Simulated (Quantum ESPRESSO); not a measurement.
# BaTiO3 (P4mm) in Quantum ESPRESSO: settings compared, part 2 of 2

Quantum ESPRESSO 7.5.

### 4 Relaxation of the atoms, RPBE, collinear spin, ferromagnetic start

Contents of run.py:

```python
import numpy as np
from ase.calculators.espresso import Espresso, EspressoProfile
import spglib
from ase import Atoms
from ase.io import read

atoms = read('BaTiO3.cif')
cell, pos, num = spglib.standardize_cell((atoms.cell[:], atoms.get_scaled_positions(), atoms.numbers), to_primitive=True, symprec=1e-4)
atoms = Atoms(numbers=num, cell=cell, scaled_positions=pos, pbc=True)
start = {'Ba': 0.0, 'Ti': 1.0, 'O': 0.0}
atoms.set_initial_magnetic_moments([start[e] for e in atoms.get_chemical_symbols()])

input_data = {
    'control': {'calculation': 'scf', 'prefix': 'pwscf', 'outdir': './tmp', 'tprnfor': True, 'tstress': True, 'disk_io': 'low'},
    'system': {'ecutwfc': 70.0, 'nbnd': 31, 'input_dft': 'rpbe', 'occupations': 'smearing', 'smearing': 'fd', 'degauss': 0.00367493, 'nspin': 2},
    'electrons': {'conv_thr': 1e-09, 'electron_maxstep': 120, 'mixing_beta': 0.3},
}
pseudopotentials = {'Ti': 'Ti_ONCV_PBE-1.2.upf', 'O': 'O_ONCV_PBE-1.2.upf', 'Ba': 'Ba_ONCV_PBE-1.2.upf'}
profile = EspressoProfile(command='pw.x', pseudo_dir='pseudo')
dft = Espresso(profile=profile, input_data=input_data, pseudopotentials=pseudopotentials, kpts=(3, 3, 3), koffset=(0, 0, 0))
atoms.calc = dft

from ase.optimize import BFGSLineSearch
done = BFGSLineSearch(atoms, trajectory='opt.traj').run(fmax=0.02, steps=30)
print('converged', done)
print(f'energy {atoms.get_potential_energy():.8f} eV')
print('forces (eV/A)')
print(np.round(atoms.get_forces(), 6))
print('stress (eV/A^3, Voigt)')
print(np.round(atoms.get_stress(), 8))
print(f'Fermi level {dft.get_fermi_level():.4f} eV')
```

Contents of BaTiO3.cif:

```cif
data_BaTiO3
_cell_length_a 3.99980000
_cell_length_b 3.99980000
_cell_length_c 4.01800000
_cell_angle_alpha 90.00000000
_cell_angle_beta 90.00000000
_cell_angle_gamma 90.00000000
_space_group_name_H-M_alt 'P4mm'
_space_group_name_Hall 'P 4 -2'
_space_group_IT_number 99
loop_
_space_group_symop_operation_xyz
'x,y,z'
'-y,x,z'
'-x,-y,z'
'y,-x,z'
'-x,y,z'
'y,x,z'
'x,-y,z'
'-y,-x,z'
loop_
_atom_site_label
_atom_site_type_symbol
_atom_site_symmetry_multiplicity
_atom_site_Wyckoff_symbol
_atom_site_fract_x
_atom_site_fract_y
_atom_site_fract_z
_atom_site_occupancy
Ba1 Ba 1 a 0.0000000000 0.0000000000 0.0000000000 1
Ti1 Ti 1 b 0.5000000000 0.5000000000 0.4900000000 1
O1 O 2 c 0.0000000000 0.5000000000 0.5170000000 1
O2 O 1 b 0.5000000000 0.5000000000 0.0190000000 1
```

Potentials or basis: SG15 PBE 1.2.

On the command line:

```
> OMP_NUM_THREADS=1 python run.py
```

Standard output:

```text
Step[ FC]          Energy          fmax
BFGSLineSearch:    0[  0]    -3585.510395       0.4988
BFGSLineSearch:    1[  2]    -3585.529130       0.1448
BFGSLineSearch:    2[  4]    -3585.530942       0.0641
BFGSLineSearch:    3[  5]    -3585.531324       0.0154
converged True
energy -3585.53132350 eV
forces (eV/A)
[[ 0.        0.       -0.015382]
 [ 0.        0.        0.011443]
 [ 0.        0.        0.000634]
 [ 0.        0.        0.000634]
 [ 0.        0.        0.002672]]
stress (eV/A^3, Voigt)
[-0.02034913 -0.02034913 -0.0464147  -0.         -0.         -0.        ]
Fermi level 11.2690 eV
```

espresso.pwi:

```text
&CONTROL
   calculation      = 'scf'
   tstress          = .true.
   tprnfor          = .true.
   outdir           = './tmp'
   prefix           = 'pwscf'
   disk_io          = 'low'
   pseudo_dir       = 'pseudo'
/
&SYSTEM
   nbnd             = 31
   ecutwfc          = 70.0
   occupations      = 'smearing'
   degauss          = 0.00367493
   smearing         = 'fd'
   nspin            = 2
   input_dft        = 'rpbe'
   starting_magnetization(1) = 0.0
   starting_magnetization(2) = 1.0
   starting_magnetization(3) = 0.0
   ntyp             = 3
   nat              = 5
   ibrav            = 0
/
&ELECTRONS
   electron_maxstep = 120
   conv_thr         = 1e-09
   mixing_beta      = 0.3
/
&IONS
/
&CELL
/
&FCP
/
&RISM
/
ATOMIC_SPECIES
Ba  137.327 Ba_ONCV_PBE-1.2.upf
Ti  47.867 Ti_ONCV_PBE-1.2.upf
O  15.999 O_ONCV_PBE-1.2.upf

K_POINTS automatic
3 3 3  0 0 0

CELL_PARAMETERS angstrom
3.99980000000000 0.00000000000000 0.00000000000000
0.00000000000000 3.99980000000000 0.00000000000000
0.00000000000000 0.00000000000000 4.01800000000000

ATOMIC_POSITIONS angstrom
Ba  0.0000000000 0.0000000000 -0.0118445881  
Ti  1.9999000000 1.9999000000 1.9269707648  
O  0.0000000000 1.9999000000 2.0885834624  
O  1.9999000000 0.0000000000 2.0885834624  
O  1.9999000000 1.9999000000 0.1074808487
```

espresso.pwo:

```text
This program is part of the open-source Quantum ESPRESSO suite
     for quantum simulation of materials; please cite
         "P. Giannozzi et al., J. Phys.:Condens. Matter 21 395502 (2009);
         "P. Giannozzi et al., J. Phys.:Condens. Matter 29 465901 (2017);
         "P. Giannozzi et al., J. Chem. Phys. 152 154105 (2020);
     in publications or presentations arising from this work. More details at

Warning: card &CELL ignored
Warning: card &FCP ignored
Warning: card &RISM ignored

     IMPORTANT: XC functional enforced from input :
     Exchange-correlation= RPBE
                           (   1   4  44   4   0   0   0)
     Any further DFT definition will be discarded
     Please, verify this is what you really want

     Message from routine setup:
[... 351 lines left out ...]

     total magnetization       =    -0.00 Bohr mag/cell
     absolute magnetization    =     0.00 Bohr mag/cell

     convergence has been achieved in  13 iterations

     Forces acting on atoms (cartesian axes, Ry/au):

     atom    1 type  1   force =     0.00000000    0.00000000   -0.00059827
     atom    2 type  2   force =     0.00000000    0.00000000    0.00044505
     atom    3 type  3   force =     0.00000000    0.00000000    0.00002465
     atom    4 type  3   force =     0.00000000    0.00000000    0.00002465
     atom    5 type  3   force =     0.00000000    0.00000000    0.00010391

     Total force =     0.000754     Total SCF correction =     0.000015

     Computing stress (Cartesian axis) and pressure

          total   stress  (Ry/bohr**3)                   (kbar)     P=       46.52
   0.00022163   0.00000000   0.00000000           32.60        0.00        0.00
   0.00000000   0.00022163   0.00000000            0.00       32.60        0.00
   0.00000000   0.00000000   0.00050552            0.00        0.00       74.36

=------------------------------------------------------------------------------=
   JOB DONE.
=------------------------------------------------------------------------------=
```

What came out:

```yaml
Free_energy: -3585.5316 eV
Energy_gained_by_relaxing: 4.2 meV/atom
Ionic_steps: 4
Largest_force_after_relaxing: 0.015 eV/Å
Band_gap_on_the_k_mesh: 2.22 eV, indirect (least direct gap 2.28 eV)
Net_moment: 0.00 μB per cell
Absolute_moment: 0.00 μB per cell
Valence_electrons_inside_the_program's_atomic_spheres: Ba 6.74; Ti 8.07; O 5.06, 5.08
```

Forces in eV/Å, atoms in the order of the input:
```
Ba   0.000  0.000 -0.015
Ti   0.000  0.000  0.011
O    0.000  0.000  0.001
O    0.000  0.000  0.001
O    0.000  0.000  0.003
```

Levels at points of the mesh, in eV from the valence-band top:
Spin up:
| k point | band 18 | band 19 | band 20 | band 21 | band 22 | band 23 |
| --- | --- | --- | --- | --- | --- | --- |
| (0.00, 0.00, 0.00) | -0.16 | -0.06 | -0.06 | 2.22 | 2.69 | 2.69 |
Spin down:
```
           k point  band 16  band 17  band 18  band 19  band 20  band 21  band 22  band 23  band 24  band 25
(0.00, 0.00, 0.00)    -1.15    -0.87    -0.16    -0.06    -0.06     2.22     2.69     2.69     4.43     4.73
```

Caveat: the k mesh is coarse (spacing up to 0.52 Å⁻¹), so the values aren't converged; the potentials were made for another functional, which shifts forces and pressure; the cutoff is too short for stress, so the log's stress isn't used; spin-orbit coupling is left out, which moves the levels of the heavy elements; an odd mesh through Γ misses points on the zone boundary, where band edges often lie.

### 5 Overview

```tsv
task	level	potentials or basis	spin	cell	k mesh	cutoff (eV)	smearing	mixing beta	ASE optimiser	mesh quality	gap on the mesh (eV)	moment (μB)	largest force (eV/Å)
single point	revPBE	SSSP 1.3 efficiency PBE	collinear, ferromagnetic start	volume scaled by 0.88	5 × 5 × 5	748	fermi-dirac 0.1 eV	0.3	-	not flagged	2.23	0.00	0.59
single point	PBEsol+D3	SG15 PBE 1.2	off	volume scaled by 1.08	7 × 7 × 7	952	fermi-dirac 0.1 eV	0.5	-	not flagged	1.78	-	0.72
relaxation of the atoms	RPBE	SG15 PBE 1.2	collinear, ferromagnetic start	atoms relaxed	3 × 3 × 3	952	fermi-dirac 0.05 eV	0.3	BFGSLineSearch	coarse	2.22	0.00	0.02
```

Caveats: some runs use coarse meshes; the potentials were made for another functional, which shifts forces and pressure; spin-orbit coupling is left out, which moves the levels of the heavy elements; an odd mesh through Γ misses points on the zone boundary, where band edges often lie.

Total energies depend on the potentials used, so only differences within one code and one set of settings carry meaning.
